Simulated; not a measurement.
Property card for ZnCl$_{2}$

The calculation used DFT PBE, scalar-relativistic, plane waves, PAW.

Plane waves to 420 eV, a k mesh through Γ of 6×6×6 on the computed 6-atom cell and Gaussian smearing (0.02 eV); no spin polarisation.

The structure is relaxed at this level of theory with its symmetry kept. Whether it is the stable form of this composition wasn't checked.

```xyz
6
Lattice="-2.9264 2.9264 5.0519 2.9264 -2.9264 5.0519 2.9264 2.9264 -5.0519" Properties=species:S:1:pos:R:3 pbc="T T T"
Zn    0.0000    0.0000    0.0000
Zn    0.0000    2.9264    2.5259
Cl    1.2464    1.4632    1.2630
Cl   -1.4632    1.6799    3.7889
Cl    1.6799    1.4632    6.3149
Cl    1.4632   -1.6799    3.7889
```

Problem. Formation energy from the elements' standard states (uncorrected)?

Solution. -1.195 eV/atom.

Problem. Kohn–Sham band gap?

Solution. 4.10 eV, direct at Γ.

Problem. Löwdin character of the top 1 eV of the valence band?

Solution. Cl 3p 93 %.

Problem. Löwdin character of the lowest 1 eV of the conduction band?

Solution. Zn 4s 64 %, Cl 3p 23 %, Cl 3s 9 %.

Problem. Electron masses at the edge by Cartesian direction of the standard setting (m_e; degenerate bands sorted by energy; no spin-orbit coupling)?

Solution. x: 0.52; y: 0.52; z: 0.48.

Problem. Hole masses at the edge by Cartesian direction of the standard setting (m_e; degenerate bands sorted by energy; no spin-orbit coupling)?

Solution. x: 1.9; y: 1.9; z: 0.85.

Problem. Bulk modulus?

Solution. 5.8 GPa.

Problem. Its pressure derivative?

Solution. 5.5.

Problem. Bader charges (e)?

Solution. Zn (2 in the cell) 1.11, Cl (4 in the cell) -0.56.

Cost: 11 of the runs behind this (inputs of 2 to 6 atoms) needed 5.9 s to 4 min of wall time each (median 64 s), on 1 to 4 threads of Intel Xeon Platinum 8259CL (Skylake/Cascade Lake), where recorded. Among them: PBE cell relaxation, 6.3 s on 4 threads; PBE fixed-volume relaxation (5 runs), 64 s to 2.4 min each on one thread; PBE single point, 4 min on one thread. Each time covers all that its run computed. Some hosts were shared, so the times are rough. The program was a development build.
